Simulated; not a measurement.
**ZrO2 (I4_1/amd), zone-centre modes**

Level of theory: DFT r2SCAN, scalar-relativistic, plane waves, PAW. Cutoff 500 eV, Γ-centred 8×8×8 k-points, Gaussian smearing of 0.05 eV. No spin polarisation.

Zero of the scan (relaxed at this level; this form isn't the usual structure):

```
Zr O
1.0
    -2.00669    2.00669    5.34798
     2.00669   -2.00669    5.34798
     2.00669    2.00669   -5.34798
Zr O
2 4
Direct
  0.00000 0.00000 0.00000
  0.75000 0.25000 0.50000
  0.79864 0.79864 0.00000
  0.20136 0.20136 0.00000
  0.95136 0.45136 0.50000
  0.54864 0.04864 0.50000
```

Harmonic modes by finite displacements of 0.02 Å, without the LO–TO term.

Task: At this geometry, is the structure stable against these modes?

Result: Yes: no mode is imaginary beyond 10 cm⁻¹, and only the three translations lie near zero.

Task: List the wavenumbers in cm⁻¹.

Result: 0, 0, 0, 136, 136, 169, 169, 270, 270, 301, 365, 455, 455, 489, 508, 540, 619, 619.

Cost: a run of the r2SCAN phonon calculation behind this took 3.9 min of wall time on 2 threads of Intel Xeon Platinum 8259CL (Skylake/Cascade Lake), with a peak memory of 1.9 GiB. The host was shared, and the program was a development build.
